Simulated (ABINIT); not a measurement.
# GaAs (P6_3mc) in ABINIT: notebook

Runs on GaAs. Level: PBEsol. Tasks: single point.

All numbers are computed with ABINIT 10.8.3 (patched build); they aren't measurements. Logs are shortened: lines on timing, memory, paths and dates and some standing lists are left out, and cuts for length are marked. The log counts tension as positive stress, the text compression.

**1. Starting point**

It takes space group P6_3mc (No. 186, hexagonal). The conventional cell has a = 3.994 Å, b = 3.994 Å, c = 6.586 Å, α = 90.00°, β = 90.00°, γ = 120.00°. As (site symmetry 3m) has 4 Ga at 2.45 to 2.46 Å as nearest neighbours. Ga (site symmetry 3m) has 4 As at 2.45 to 2.46 Å as nearest neighbours.

Measurements of this composition are mostly on another form, of space group No. 216.

**2. Single point, PBEsol**

File run.abi:

```
# Pseudopotentials
pp_dirpath "./"
pseudos "As.GGA_PBE-JTH.xml, Ga.GGA_PBE-JTH.xml"

# Structure
acell 7.5467921916 7.5467921915 12.445942596
rprim
     1.0000000000     0.0000000000     0.0000000000
    -0.5000000000     0.8660254038     0.0000000000
     0.0000000000     0.0000000000     1.0000000000
ntypat 2
znucl 33 31
natom 4
typat 1 1 2 2
xred
     0.6666666667     0.3333333333     0.8740159000
     0.3333333333     0.6666666667     0.3740159000
     0.6666666667     0.3333333333     0.4999841000
     0.3333333333     0.6666666667     0.9999841000

# Plane-wave basis
ecut 462.593566 eV
pawecutdg 34.0

# k points
kptopt 1
ngkpt 3 3 2
nshiftk 1
shiftk 0.0 0.0 0.0

# Exchange and correlation
ixc -116133

# Bands and occupations
nband 34
occopt 3
tsmear 0.05 eV

# SCF cycle
nstep 100
tolvrs 1.0e-9

# Output
iomode 3
prtwf 0
prtden 0
prteig 0
prtebands 0
enunit 1
```

Potentials or basis: JTH PAW PBE v2.0.

Command:

```
> abinit run.abi > log 2>&1
```

run.abo:

```text
.Version 10.8.3 of ABINIT
 Symmetries : space group P6_3 m c (#186); Bravais hP (primitive hexag.)
================================================================================
 Values of the parameters that define the memory need of the present run
     intxc =       0    ionmov =       0      iscf =      17    lmnmax =      18
     lnmax =       6     mgfft =      48  mpssoang =       3    mqgrid =    3267
     natom =       4  nloc_mem =       2    nspden =       1   nspinor =       1
    nsppol =       1      nsym =      12    n1xccc =       1    ntypat =       2
    occopt =       3   xclevel =       2
       mpw =        2058          nfft =       43200          nkpt =           6
 PAW method is used; the additional fine FFT grid is defined by:
   mgfftf=        72    nfftf =    115200
================================================================================
================================================================================

--------------------------------------------------------------------------------
------------- Echo of variables that govern the present computation ------------
--------------------------------------------------------------------------------
 -outvars: echo values of preprocessed input variables --------
            acell      7.5467921916E+00  7.5467921915E+00  1.2445942596E+01 Bohr
              amu      7.49215900E+01  6.97230000E+01
             ecut      1.70000000E+01 Hartree
           enunit           1
              ixc     -116133
         kptrlatt        3    0    0      0    3    0      0    0    2
          kptrlen      2.26403766E+01
            natom           4
            nband          34
            ngfft          30      30      48
          ngfftdg          40      40      72
             nkpt           6
            nstep         100
             nsym          12
           ntypat           2
           occopt           3
        pawecutdg      3.40000000E+01 Hartree
         pawxcdev           0
           prtden           0
        prtebands           0
           prteig           0
            prtwf           0
            rprim      1.0000000000E+00  0.0000000000E+00  0.0000000000E+00
                      -5.0000000000E-01  8.6602540380E-01  0.0000000000E+00
                       0.0000000000E+00  0.0000000000E+00  1.0000000000E+00
          spgroup         186
           tolvrs      1.00000000E-09
           tsmear      1.83746611E-03 Hartree
            typat      1  1  2  2
           useylm           1
           xangst      1.9967952203E+00  1.1528502579E+00  5.7563641473E+00
                       1.7639324583E-11  2.3057005159E+00  2.4633095545E+00
                       1.9967952203E+00  1.1528502579E+00  3.2929498736E+00
                       1.7639324583E-11  2.3057005159E+00  6.5860044664E+00
            xcart      3.7733960958E+00  2.1785712517E+00  1.0877951719E+01
                       3.3333492507E-11  4.3571425034E+00  4.6549804214E+00
                       3.7733960958E+00  2.1785712517E+00  6.2227734075E+00
                       3.3333492507E-11  4.3571425034E+00  1.2445744706E+01
[... 160 lines left out ...]
    4     -0.00000000000000     0.00000000000000     0.05611270056403
 frms,max,avg= 3.2396683E-02 5.6112701E-02   0.000E+00  0.000E+00 -2.479E-03 e/A
 length scales=  7.546792191600  7.546792191500 12.445942596000 bohr
              =  3.993590440506  3.993590440453  6.586109185542 angstroms
 Fermi (or HOMO) energy (eV) =   4.57732   Average Vxc (eV)=  -9.14269
 Eigenvalues (   eV  ) for nkpt=   6  k points:
 kpt#   1, nband= 34, wtk=  0.05556, kpt=  0.0000  0.0000  0.0000 (reduced coord)
 -30.77600  -30.77582  -30.76142  -30.76142  -30.76042  -30.76042  -30.73568  -30.73568
 -30.73563  -30.73563  -10.63053  -10.55390  -10.53756  -10.53756  -10.52284  -10.52284
 -10.47674  -10.47674  -10.46680  -10.46680   -8.44921   -6.70680   -2.39610    3.10945
   3.10945    4.17864    4.37227    4.37227    4.74727    4.94864    7.77084    7.77084
   8.12681    9.68574
 prteigrs : prtvol=0 or 1, do not print more k-points.

--- !EnergyTerms
iteration_state     : {dtset: 1, }
comment             : Components of total free energy in Hartree
kinetic             :  1.77880912247143E+01
hartree             :  1.24035790732584E+02
xc                  : -7.46336476706779E+00
Ewald energy        : -1.97643245753340E+02
psp_core            :  8.58465273926303E+00
local_psp           : -3.27276640664193E+02
PAW spherical_terms : -3.85580855019938E+00
internal            : -3.85830525038239E+02
'-kT*entropy'       : -6.47731749633217E-05
total_energy        : -3.85830589811414E+02
total_energy_eV     : -1.04989852048730E+04
...

--- !EnergyTermsDC
iteration_state     : {dtset: 1, }
comment             : '"Double-counting" decomposition of free energy'
band_energy         : -3.09136089935264E+01
Ewald energy        : -1.97643245753340E+02
psp_core            :  8.58465273926303E+00
xc_dc               : -1.21909646720204E+02
PAW spherical_terms : -4.39486706138391E+01
internal            : -3.85830519341646E+02
'-kT*entropy'       : -6.47731749633217E-05
total_energy_dc     : -3.85830584114821E+02
total_energy_dc_eV  : -1.04989850498609E+04
...

--- !EnergyTermsWithPAWCore
iteration_state     : {dtset: 1, }
comment             : 'Components of total free energy, including PAW core contributions'
Total energy        : -8.40397858646589E+03
Total energy DC     : -8.40397858076930E+03
Total energy (eV)   : -2.28683907319277E+05
Total energy DC (eV): -2.28683907164265E+05
...

 Cartesian components of stress tensor (hartree/bohr^3)
  sigma(1 1)= -4.57221695E-05  sigma(3 2)=  0.00000000E+00
  sigma(2 2)= -4.57221696E-05  sigma(3 1)=  0.00000000E+00
  sigma(3 3)=  5.97610447E-05  sigma(2 1)= -1.06630751E-13

-Cartesian components of stress tensor (GPa)         [Pressure=  3.1072E-01 GPa]
- sigma(1 1)= -1.34519267E+00  sigma(3 2)=  0.00000000E+00
- sigma(2 2)= -1.34519267E+00  sigma(3 1)=  0.00000000E+00
- sigma(3 3)=  1.75823064E+00  sigma(2 1)= -3.13718500E-09

== END DATASET(S) ==============================================================
================================================================================

 -outvars: echo values of variables after computation  --------
            acell      7.5467921916E+00  7.5467921915E+00  1.2445942596E+01 Bohr
           etotal     -3.8583058411E+02
            fcart     -2.8543467527E-28 -8.2397893300E-28 -1.0912182897E-03
                      -0.0000000000E+00 -3.2959157320E-28 -1.0912182897E-03
                       2.8543467527E-28  1.6479578660E-28  1.0912182897E-03
                      -0.0000000000E+00  9.8877471961E-28  1.0912182897E-03
            rprim      1.0000000000E+00  0.0000000000E+00  0.0000000000E+00
                      -5.0000000000E-01  8.6602540380E-01  0.0000000000E+00
                       0.0000000000E+00  0.0000000000E+00  1.0000000000E+00
           strten     -4.5722169508E-05 -4.5722169640E-05  5.9761044745E-05
                       0.0000000000E+00  0.0000000000E+00 -1.0663075081E-13
           xangst      1.9967952203E+00  1.1528502579E+00  5.7563641473E+00
                       1.7639324583E-11  2.3057005159E+00  2.4633095545E+00
                       1.9967952203E+00  1.1528502579E+00  3.2929498736E+00
                       1.7639324583E-11  2.3057005159E+00  6.5860044664E+00
             xred      6.6666666667E-01  3.3333333333E-01  8.7401590000E-01
                       3.3333333333E-01  6.6666666667E-01  3.7401590000E-01
                       6.6666666667E-01  3.3333333333E-01  4.9998410000E-01
                       3.3333333333E-01  6.6666666667E-01  9.9998410000E-01
 Calculation completed.
```

Wall time 23 s (1 thread of Arm Neoverse V2, shared host); peak memory 0.12 GiB.

What came out:

```yaml
Free_energy: -10498.9850 eV
Pressure: 0.3 GPa
Largest_force: 0.056 eV/Å
Band_gap_on_the_k_mesh: 0.38 eV, direct
Valence_electrons_inside_the_program's_atomic_spheres: As 12.73; Ga 11.06
```

Forces in eV/Å, atoms in the order of the input:
```
As   0.000  0.000 -0.056
As   0.000  0.000 -0.056
Ga   0.000  0.000  0.056
Ga   0.000  0.000  0.056
```

Caveat: the k mesh is coarse (spacing up to 0.61 Å⁻¹), so the values aren't converged; the PAW data sets were made with another functional, which shifts forces and pressure a little. A hybrid or GW would open this gap; PBEsol tends to underestimate it.

**3. Single point, PBEsol**

run.abi: that of step 2 with these lines changed.

```diff
@@ -5,7 +5,7 @@
 # Structure
-acell 7.5467921916 7.5467921915 12.445942596
+acell 3*1.0
 rprim
-     1.0000000000     0.0000000000     0.0000000000
-    -0.5000000000     0.8660254038     0.0000000000
-     0.0000000000     0.0000000000     1.0000000000
+     7.5467921916     0.0000000000     0.0000000000
+    -3.7733960958     6.5357137549     0.0000000000
+     0.0000000000     0.0000000000    12.4459425960
 ntypat 2
@@ -21,3 +21,3 @@
 # Plane-wave basis
-ecut 462.593566 eV
+ecut 17.0
 pawecutdg 34.0
@@ -26,3 +26,3 @@
 kptopt 1
-ngkpt 3 3 2
+ngkpt 5 5 2
 nshiftk 1
@@ -36,3 +36,3 @@
 occopt 3
-tsmear 0.05 eV
+tsmear 0.00183747
```

Potentials or basis: JTH PAW PBE v2.0.

Command:

```
> abinit run.abi > log 2>&1
```

It took 33 s on 1 thread of Arm Neoverse V2, shared host; peak memory 0.12 GiB.

It converged, with:

```
Free energy                                           : -10499.5348 eV
Pressure                                              : -0.4 GPa
Largest force                                         : 0.018 eV/Å
Band gap on the k mesh                                : 0.39 eV, direct
Valence electrons inside the program's atomic spheres : As 12.71; Ga 11.06
```

Forces in eV/Å, atoms in the order of the input:
```
As   0.000  0.000 -0.018
As   0.000  0.000 -0.018
Ga   0.000  0.000  0.018
Ga   0.000  0.000  0.018
```

Stress tensor (GPa, compression positive):
```
-0.12  0.00  0.00
 0.00 -0.12  0.00
 0.00  0.00 -0.82
```

Levels at points of the mesh, in eV from the valence-band top:
```tsv
k point	band 24	band 25	band 26	band 27	band 28	band 29	band 30	band 31	band 32	band 33
(0.00, 0.00, 0.00)	-1.25	-1.25	-0.19	0.00	0.00	0.39	0.62	3.44	3.44	3.80
(0.00, 0.00, 0.50)	-4.29	-0.71	-0.71	-0.71	-0.71	1.36	1.36	4.25	4.25	4.25
```

Caveat: the k mesh is coarse (spacing up to 0.48 Å⁻¹), so the values aren't converged; the PAW data sets were made with another functional, which shifts forces and pressure a little.
